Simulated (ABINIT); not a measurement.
NbB2 in ABINIT: the effect of potentials

Crystal: NbB2.

```
Nb B
1.0
     3.08600    0.00000    0.00000
    -1.54300    2.67255    0.00000
     0.00000    0.00000    3.30600
Nb B
1 2
Cartesian
  0.0000 0.0000 0.0000
  1.5430 0.8909 1.6530
  0.0000 1.7817 1.6530
```

Alike in all runs:

- Program: ABINIT 10.8.3 (patched build)
- Task: single point
- Functional: r2SCAN
- k mesh: 10 × 10 × 8
- Occupations: fermi-dirac, width 0.05 eV
- Spin: no spin polarisation

```tsv
potentials	cutoff	pressure (GPa)
Unnamed-code PAW PBE default generated set, frozen core	490 eV	4.5
JTH PAW PBE v2.0	517 eV	4.3
unnamed-code NC r2SCAN	1415 eV	?
SG15 NC PBE v1.2	1333 eV	3.7
PseudoDojo NC SR PBE v0.4.1 standard	1333 eV	4.3
```

**Question.** What does the run with potentials unnamed-code NC r2SCAN give?

**Answer.** Pressure 5.5 GPa.

Caveats: the atomic spheres overlap (some runs); the PAW data sets were made with another functional, which shifts forces and pressure a little (some runs); the potentials were made for another functional, which shifts forces and pressure (some runs); a meta-GGA on potentials with a model core is unreliable (some runs).

Cost: 5 timed runs behind this (r2SCAN single point; inputs of 3 atoms) took 23 s to 3.9 min of wall time each (median 69 s), on 4 MPI ranks of Arm Neoverse V1. Launch command: `mpirun --bind-to none -np 4 abinit run.abi > log 2>&1`. The hosts were shared with other jobs, which can slow a run.
